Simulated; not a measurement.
# CrCl3 (R-3): band structure with PBEsol

Aim: the band structure of CrCl3 with PBEsol.

All numbers are computed with an electronic-structure code; they aren't measurements. Logs are shortened: lines on timing, memory, paths and dates and some standing lists are left out, and cuts for length are marked.

### Step 1. The crystal as given

Symmetry: R-3, No. 148, trigonal system. The conventional cell has a = 5.996 Å, b = 5.996 Å, c = 17.885 Å, α = 90.00°, β = 90.00°, γ = 120.00°. Cr (site symmetry 3) is surrounded by 6 Cl at 2.35 Å. Cl (site symmetry 1) is surrounded by 2 Cr at 2.35 Å.

The cell is a database's computed one.

### Step 2. Band structure, PBEsol, collinear spin, ferromagnetic start

File input.yaml:

```yaml
crystal:
  lattice:
    - [2.9980550308, 1.7309278791, 5.9617363935]
    - [-2.9980550308, 1.7309278791, 5.9617363935]
    - [0.0, -3.4618557582, 5.9617363935]
  atoms:
    - { symbol: Cr, position: [0.33346941, 0.33346941, 0.33346941], spin: 3.0 }
    - { symbol: Cr, position: [0.66653059, 0.66653059, 0.66653059], spin: 3.0 }
    - { symbol: Cl, position: [0.92562468, 0.2810078, 0.56934592] }
    - { symbol: Cl, position: [0.43065408, 0.07437532, 0.7189922] }
    - { symbol: Cl, position: [0.07437532, 0.7189922, 0.43065408] }
    - { symbol: Cl, position: [0.2810078, 0.56934592, 0.92562468] }
    - { symbol: Cl, position: [0.7189922, 0.43065408, 0.07437532] }
    - { symbol: Cl, position: [0.56934592, 0.92562468, 0.2810078] }
hamiltonian:
  xc: pbesol
  pseudopotentials: { kind: paw }
magnetization:
  spin_polarized: true
kpoints:
  mp_grid: { grid: [6, 6, 6] }
  band_path:
    path:
      - [[0.0, 0.0, 0.0], [0.5, 0.0, 0.0], [0.5, 0.222864704, -0.222864704]]
      - [[0.777135296, 0.5, 0.222864704], [0.5, 0.5, 0.5], [0.0, 0.0, 0.0], [0.361432352, 0.0, -0.361432352]]
      - [[0.638567648, 0.361432352, 0.0], [0.5, 0.5, 0.0], [0.638567648, 0.638567648, 0.222864704], [0.5, 0.5, 0.5]]
      - [[0.5, 0.0, 0.0], [0.777135296, 0.361432352, 0.361432352]]
    npoints: 10
scf:
  occupations: { method: fermi_dirac, width: 0.05 }
  n_extra_bands: 20
output:
  forces: true
  stress: true
  eigenvalues: true
  fatbands: true
```

Potentials or basis: built-in PAW.

Run with:

```console
> dft run input.yaml --threads 4 --pin off --max-ram 11264MiB --backend cpu --events-out ev --progress --plain --runs-dir out
```

Standard output:

```text
Warning: RAYON_NUM_THREADS=4 ignored (pool sized by the plan → 4); use --threads N
scf.n_extra_bands = 20 over 35 filled bands (N_el = 70.0): the run solves 55 bands
Engine: dft, aarch64-unknown-linux-gnu
Pseudopotentials: kind: paw
Pseudopotential: Cr, paw, valence charge 14, recommended cutoff 420 eV (normal), Cr.paw
Pseudopotential: Cl, paw, valence charge 7, recommended cutoff 420 eV (normal), Cl.paw
Functional definition: PBEsol
  exchange = pbesol_x
  correlation = pbesol_c
Crystal: 8 atoms, lattice volume = 185.628 Å³
Basis set: ecut = 420 eV, 3601 PW (Γ), exchange–correlation on 96×96×96 points (8 copies of the dense FFT grid, shifted against one another)
Bands: 55, of which v1, the nominal top of the filled ones, is band 35 counted from 1 (34 counted from 0)
Symmetry: 6 space group operations
Space group: R-3 (ITA 148), of the structure as read, at distance tolerance 5.7e-5 Å
Magnetic group: BNS 148.17 (UNI 1247), of the structure as read, at distance tolerance 5.7e-5 Å
k-points: 40 of 216
Non-local potential: Cr, projectors of the file, l = 0: 3, l = 1: 2, l = 2: 3, l = 3: 1
Non-local potential: Cl, projectors of the file, l = 0: 2, l = 1: 2, l = 2: 2
PAW form: soft (Blöchl's): semilocal exchange-correlation on the pseudo side does not see the compensation charge
PAW frozen core: Cr, regenerated for the run's functional, and the local potential with it (the file was generated under x = pbe(κ = 0.804, μ = 0.2195149727645171), c = pbe(β = 0.06672455060314922))
PAW frozen core: Cl, regenerated for the run's functional, and the local potential with it (the file was generated under x = pbe(κ = 0.804, μ = 0.2195149727645171), c = pbe(β = 0.06672455060314922))
PAW one-centre angular grid: Cr, 590 points (default); XC on 64 Gauss nodes
PAW one-centre angular grid: Cl, 110 points (default); XC on 64 Gauss nodes
Initial density: superposition of atomic densities (chi_scale 0.1, normalization cell, long waves kept (reshape's long-wave potential 0.17 eV rms))
Starting moments: Σ|m| = 6 μB on 2 of 8 sites
Initial wavefunctions: pseudopotential atomic-orbital guess
Functional: x = pbesol(κ = 0.804, μ = 0.12345679012345678), c = pbesol(β = 0.046)
SCF iter   1: F=—  HF=-13075.931930 eV  |F-HF|=—  |Δ(HF+E_count)|=         —  Δρ=5.69e-2 (↑5.69e-2 ↓2.60e-2)  dr2=2.20e1  dr2_m=9.17e-1  M=6.000 μB ∫|m|=6.669 μB  β_m=0.30  ethr=3.10e-3  ⟨swp⟩=6.5  Hψ=19340  notcnv=0  defer=317
Mixer restart at iter 1: flushing history
preconditioner: auto → Resta (q_TF=auto, 2.319 Å⁻¹)  ε∞=3.9  [insulator: Δε(μ)=1.111 eV  Ē_g=11.815 eV  σ=0.050 eV  W_gap=1.00  n_scr=34 (ndim 8)  ℏωp=20.0 eV  f_vac=0.070  D(μ)=0.00/eV (n_scr^D=0)  ε∞_Penn≈3.9]
spin=Collinear: Resta preconditioning applied to the charge; magnetization (m = ρ↑ − ρ↓) channel mixes plain (no charge-response kernel on spin).
SCF iter   2: F=—  HF=-13072.487040 eV  |F-HF|=—  |Δ(HF+E_count)|=    3.44e0  Δρ=2.09e-2 (↑2.09e-2 ↓1.52e-2)  dr2=2.76e0  dr2_m=2.96e-1  M=6.000 μB ∫|m|=6.538 μB  β_m=0.35  ethr=3.10e-3  ⟨swp⟩=3.0  Hψ=9407  notcnv=0  defer=802
SCF iter   3: F=—  HF=-13071.859745 eV  |F-HF|=—  |Δ(HF+E_count)|=   6.27e-1  Δρ=1.16e-2 (↑1.16e-2 ↓1.03e-2)  dr2=5.14e-1  dr2_m=1.09e-1  M=6.000 μB ∫|m|=6.549 μB  β_m=0.55  ethr=3.10e-3  ⟨swp⟩=2.7  Hψ=6422  notcnv=0  defer=802
SCF iter   4: F=—  HF=-13072.016157 eV  |F-HF|=—  |Δ(HF+E_count)|=   1.56e-1  Δρ=4.03e-3 (↑3.44e-3 ↓4.03e-3)  dr2=1.07e-1  dr2_m=3.72e-3  M=6.000 μB ∫|m|=6.562 μB  β_m=0.71  ethr=7.34e-4  ⟨swp⟩=2.3  Hψ=6936  notcnv=0  defer=799
SCF iter   5: F=—  HF=-13072.056797 eV  |F-HF|=—  |Δ(HF+E_count)|=   4.06e-2  Δρ=6.64e-4 (↑6.64e-4 ↓5.21e-4)  dr2=1.37e-3  dr2_m=2.75e-4  M=6.000 μB ∫|m|=6.579 μB  β_m=0.84  ethr=1.53e-4  ⟨swp⟩=2.8  Hψ=7514  notcnv=0  defer=799
SCF iter   6: F=—  HF=-13072.058163 eV  |F-HF|=—  |Δ(HF+E_count)|=   1.37e-3  Δρ=5.11e-4 (↑5.11e-4 ↓3.48e-4)  dr2=1.68e-3  dr2_m=1.53e-5  M=6.000 μB ∫|m|=6.583 μB  β_m=0.92  ethr=1.95e-6  ⟨swp⟩=2.1  Hψ=7319  notcnv=0  defer=798
SCF iter   7: F=—  HF=-13072.058390 eV  |F-HF|=—  |Δ(HF+E_count)|=   2.27e-4  Δρ=4.60e-5 (↑4.44e-5 ↓4.60e-5)  dr2=3.99e-5  dr2_m=1.23e-7  M=6.000 μB ∫|m|=6.581 μB  β_m=0.96  ethr=1.95e-6  ⟨swp⟩=2.4  Hψ=6833  notcnv=0  defer=798
SCF iter   8: F=—  HF=-13072.058450 eV  |F-HF|=—  |Δ(HF+E_count)|=   6.02e-5  Δρ=3.50e-5 (↑3.50e-5 ↓1.47e-5)  dr2=3.88e-6  dr2_m=3.23e-7  M=6.000 μB ∫|m|=6.580 μB  β_m=0.98  ethr=5.70e-8  ⟨swp⟩=2.0  Hψ=6272  notcnv=0  defer=798
SCF iter   9: F=—  HF=-13072.058454 eV  |F-HF|=—  |Δ(HF+E_count)|=   4.11e-6  Δρ=4.38e-6 (↑3.51e-6 ↓4.38e-6)  dr2=1.29e-7  dr2_m=1.36e-9  M=6.000 μB ∫|m|=6.580 μB  β_m=0.99  ethr=5.54e-9  ⟨swp⟩=2.0  Hψ=6142  notcnv=0  defer=798
SCF iter  10: F=-13072.058455 eV  HF=-13072.058455 eV  |F-HF|=2.22e-8  |Δ(HF+E_count)|=   2.04e-7  Δρ=1.31e-6 (↑1.31e-6 ↓8.06e-7)  dr2=9.66e-9  dr2_m=4.07e-10  M=6.000 μB ∫|m|=6.580 μB  ethr=1.43e-10  ⟨swp⟩=11.2  Hψ=24426  notcnv=0
SCF 1 converged in 10 iterations: F = -13072.058455 eV  dr2 = 9.66e-9
NSCF: frozen V_eff on 94 k-points
SCF converged after 10 iterations
Magnetization: 6.0000 μB (38.0000 up, 32.0000 down)
Absolute magnetization: 6.5760 μB (∫|ρ↑−ρ↓|, with the PAW one-centre terms)
Spin contamination: 0.0868 ħ² per cell (⟨S²⟩ above its minimum at these occupations)
Per-site moments (μB) at R_I (Å): [(2.6523125595746513, 0.9696803819300641), (2.6523125595746517, 0.9696803819300642), (-0.011751492444803712, 0.9696803819300645), (-0.011751492444803628, 0.9696803819300641), (-0.01175149244480365, 0.9696803819300641), (-0.011751492444803752, 0.9696803819300642), (-0.011751492444803705, 0.9696803819300641), (-0.011751492444803658, 0.9696803819300642)]
Free energy (F): -13072.058455 eV
Harris-Foulkes:  -13072.058455 eV  (|F-HF|=2.22e-8)
Internal energy: -13072.058455 eV  (E = F + TS)
E sigma→0 (E₀):  -13072.058455 eV
Entropy (-TS):   -0.000000 eV (-0.000 meV/atom)
Fermi energy:    4.588684 eV
--- Per-component energies (eV) ---
  E_band       = -816.182646
  E_kinetic    = 1640.826865
  E_local      = -7051.347952  (includes V_loc(G=0)·N_el)
  E_nonlocal   = 338.808322
  E_hartree    = 2896.535255
  E_xc         = -907.033406
  E_vxc        = -1075.302509  (∫ρ·V_xc dr)
  E_paw        = -6187.071650  (= ΣΔE_a)
  E_vpaw       = -462.236294  (= ΣTr[D̂ρ^β])
  E_aug_tail   = 0.001307  (compensation charges beyond the density's cutoff)
  E_ewald      = -3803.567786
  E_core_change = 0.790592  (= ΣΔE_core)
  E_smearing   = -0.000000  (= −TS)
  E_closure    = 0.000000  (closes the sum)
  Σ components = -13072.058455   (vs F -13072.058455, Δ=0.00e0)
--- Forces (eV/Å), atoms counted from 1 ---
  atom   1  Cr     0.00000000     0.00000000    -0.01039217
  atom   2  Cr    -0.00000000    -0.00000000     0.01039217
  atom   3  Cl    -0.08442602     0.15026780     0.28083558
  atom   4  Cl     0.08792272     0.14824897    -0.28083558
  atom   5  Cl     0.08442602    -0.15026780    -0.28083558
  atom   6  Cl     0.17234874    -0.00201883     0.28083558
  atom   7  Cl    -0.17234874     0.00201883    -0.28083558
  atom   8  Cl    -0.08792272    -0.14824897     0.28083558
  max |Σ_I F_I| component: 1.11e-16 eV/Å
--- Stress (GPa, compression-positive) ---
       -2.005985       0.000000       0.000000
       -0.000000      -2.005985      -0.000000
        0.000000      -0.000000      -1.725762
  P = ⅓ Tr σ = -1.9126 GPa (-19.126 kbar)
--- Band table (eV; the first three rows and the last of 80) ---
  k-point 0 ↑: bands = ["-68.5912", "-68.5895", "-40.0524", "-40.0524", "-40.0504", "-40.0461", "-40.0370", "-40.0370", "-11.7037", "-10.7241", "-10.5983", "-10.5983", "-10.5178", "-10.5178", "-1.3621", "-1.2823", "-0.5585", "-0.5585", "-0.5046", "-0.5046", "-0.0794", "0.0713", "0.0713", "0.6784", "0.7508", "0.7508", "1.4693", "2.0815", "2.0815", "2.4086", "2.4113", "2.4113", "3.0072", "3.3010", "3.3010", "3.3302", "3.5706", "3.5706", "5.5602", "5.5602", "5.7400", "5.7400", "9.4598", "10.7513", "11.6050", "12.4480", "12.4480", "12.6432", "12.6439", "12.6439", "13.2837", "13.6506", "14.4065", "14.5511", "14.5511"]
  k-point 1 ↑: bands = ["-68.5911", "-68.5896", "-40.0527", "-40.0517", "-40.0501", "-40.0463", "-40.0378", "-40.0368", "-11.6389", "-10.7073", "-10.6720", "-10.6120", "-10.5336", "-10.5223", "-1.3936", "-1.2091", "-0.5981", "-0.5765", "-0.5251", "-0.3687", "-0.0639", "0.0472", "0.0857", "0.7083", "0.9040", "0.9737", "1.4693", "1.8901", "1.9193", "2.0833", "2.3414", "2.4503", "3.0491", "3.2877", "3.3288", "3.4288", "3.5613", "3.6370", "5.5183", "5.5624", "5.6668", "5.7309", "9.8621", "11.1246", "11.4095", "11.9431", "12.1600", "12.3620", "12.8875", "13.3086", "13.4561", "13.5378", "14.0984", "14.1983", "14.4016"]
  k-point 2 ↑: bands = ["-68.5909", "-68.5899", "-40.0533", "-40.0497", "-40.0494", "-40.0470", "-40.0398", "-40.0362", "-11.4641", "-10.8647", "-10.6636", "-10.6330", "-10.5662", "-10.5469", "-1.4298", "-1.0154", "-0.6462", "-0.5938", "-0.4746", "-0.1808", "-0.1139", "0.1222", "0.2308", "0.6115", "1.0690", "1.2335", "1.3424", "1.4712", "1.8002", "1.9266", "2.3005", "2.3724", "3.0144", "3.2423", "3.3558", "3.5245", "3.5606", "3.7656", "5.4672", "5.5811", "5.6048", "5.6648", "10.7879", "10.9375", "11.2845", "11.8880", "12.0898", "12.1920", "13.0024", "13.1925", "13.2802", "13.3278", "13.8024", "14.1324", "14.2025"]
  k-point 39 ↓: bands = ["-65.6464", "-65.6444", "-37.1579", "-37.1579", "-37.1574", "-37.1516", "-37.1391", "-37.1391", "-11.5572", "-10.8581", "-10.6018", "-10.6018", "-10.5000", "-10.5000", "-1.1586", "-0.3506", "-0.2229", "-0.2229", "-0.1640", "-0.1640", "0.1140", "0.4824", "0.4824", "0.8555", "1.1343", "1.1343", "1.2555", "1.7452", "2.1651", "2.1651", "2.4584", "2.4584", "5.9790", "5.9790", "6.0158", "6.1464", "6.3146", "6.3146", "6.9173", "6.9173", "7.0752", "7.0752", "11.0686", "11.4289", "11.5600", "12.5057", "12.8853", "13.2182", "13.2182", "13.4978", "13.4978", "13.6489", "14.4067", "14.6341", "14.6341"]
```

Wall time 46 s (4 threads of Arm Neoverse V2, shared host); peak memory 1.1 GiB.

Results:

```
Free energy             : -13072.0585 eV
Pressure                : -1.9 GPa
Largest force           : 0.330 eV/Å
Band gap on the k mesh  : 1.57 eV, indirect (least direct gap 1.62 eV)
Band gap along the path : 1.57 eV, indirect (least direct gap 1.62 eV)
Net moment              : 6.00 μB per cell
Absolute moment         : 6.58 μB per cell
Site moments            : Cr +2.65; Cl -0.01 μB
```

Forces on the atoms (eV/Å):
```
Cr   0.000  0.000 -0.010
Cr   0.000  0.000  0.010
Cl  -0.084  0.150  0.281
Cl   0.088  0.148 -0.281
Cl   0.084 -0.150 -0.281
Cl   0.172 -0.002  0.281
Cl  -0.172  0.002 -0.281
Cl  -0.088 -0.148  0.281
```

Levels at the corners of the path, in eV from the valence-band top:
Spin up:
| point | band 35 | band 36 | band 37 | band 38 | band 39 | band 40 | band 41 | band 42 |
| --- | --- | --- | --- | --- | --- | --- | --- | --- |
| Γ | -0.52 | -0.49 | -0.25 | -0.25 | 1.74 | 1.74 | 1.92 | 1.92 |
| L | -0.45 | -0.29 | -0.24 | 0.00 | 1.65 | 1.74 | 1.79 | 1.80 |
| B1 | -0.45 | -0.27 | -0.16 | -0.12 | 1.61 | 1.66 | 1.82 | 1.90 |
| B | -0.45 | -0.27 | -0.16 | -0.12 | 1.61 | 1.66 | 1.82 | 1.90 |
| Z | -0.52 | -0.32 | -0.22 | -0.22 | 1.62 | 1.62 | 1.91 | 1.91 |
| Γ | -0.52 | -0.49 | -0.25 | -0.25 | 1.74 | 1.74 | 1.92 | 1.92 |
| X | -0.41 | -0.28 | -0.19 | -0.13 | 1.58 | 1.75 | 1.77 | 1.92 |
| Q | -0.41 | -0.28 | -0.19 | -0.13 | 1.58 | 1.75 | 1.77 | 1.92 |
| F | -0.44 | -0.27 | -0.18 | -0.05 | 1.57 | 1.72 | 1.79 | 1.81 |
| P1 | -0.50 | -0.27 | -0.14 | -0.04 | 1.59 | 1.70 | 1.77 | 1.83 |
| Z | -0.52 | -0.32 | -0.22 | -0.22 | 1.62 | 1.62 | 1.91 | 1.91 |
| L | -0.45 | -0.29 | -0.24 | 0.00 | 1.65 | 1.74 | 1.79 | 1.80 |
| P | -0.50 | -0.27 | -0.14 | -0.04 | 1.59 | 1.70 | 1.77 | 1.83 |
Spin down:
| point | band 29 | band 30 | band 31 | band 32 | band 33 | band 34 | band 35 | band 36 |
| --- | --- | --- | --- | --- | --- | --- | --- | --- |
| Γ | -1.53 | -1.41 | -1.31 | -1.31 | 2.14 | 2.14 | 2.21 | 2.21 |
| L | -1.90 | -1.67 | -1.52 | -1.34 | 1.89 | 1.95 | 2.31 | 2.39 |
| B1 | -1.92 | -1.76 | -1.61 | -1.54 | 1.96 | 1.98 | 2.22 | 2.31 |
| B | -1.92 | -1.76 | -1.61 | -1.54 | 1.96 | 1.98 | 2.22 | 2.31 |
| Z | -1.66 | -1.66 | -1.37 | -1.37 | 2.15 | 2.15 | 2.19 | 2.32 |
| Γ | -1.53 | -1.41 | -1.31 | -1.31 | 2.14 | 2.14 | 2.21 | 2.21 |
| X | -1.89 | -1.74 | -1.58 | -1.53 | 1.94 | 1.98 | 2.21 | 2.30 |
| Q | -1.89 | -1.74 | -1.58 | -1.53 | 1.94 | 1.98 | 2.21 | 2.30 |
| F | -2.04 | -1.73 | -1.58 | -1.36 | 1.94 | 1.97 | 2.26 | 2.34 |
| P1 | -2.08 | -1.74 | -1.58 | -1.39 | 1.93 | 2.02 | 2.25 | 2.39 |
| Z | -1.66 | -1.66 | -1.37 | -1.37 | 2.15 | 2.15 | 2.19 | 2.32 |
| L | -1.90 | -1.67 | -1.52 | -1.34 | 1.89 | 1.95 | 2.31 | 2.39 |
| P | -2.08 | -1.74 | -1.58 | -1.39 | 1.93 | 2.02 | 2.25 | 2.39 |

Caveat: only a ferromagnetic start was run, and an antiferromagnetic order may lie lower in energy; the PAW data sets come from PBE, with cores solved anew for the run's functional, which leaves a small shift of forces and pressure.

### Step 3. The reference run

An earlier run on the cell as given: functional PBEsol; potentials or basis built-in PAW; cutoff 420 eV (not typed: the program's choice for these potentials); k mesh 6 × 6 × 6; occupations fermi-dirac, width 0.05 eV; collinear spin, ferromagnetic start; starting moments [3.0, 3.0, 0.0, 0.0, 0.0, 0.0, 0.0, 0.0] μB.

* Pressure: -1.9 GPa
* Largest force: 0.330 eV/Å
* Band gap on the k mesh: 1.57 eV, indirect (least direct gap 1.62 eV)
* Net moment: 6.00 μB per cell
* Absolute moment: 6.58 μB per cell
* Site moments: Cr +2.65; Cl -0.01 μB
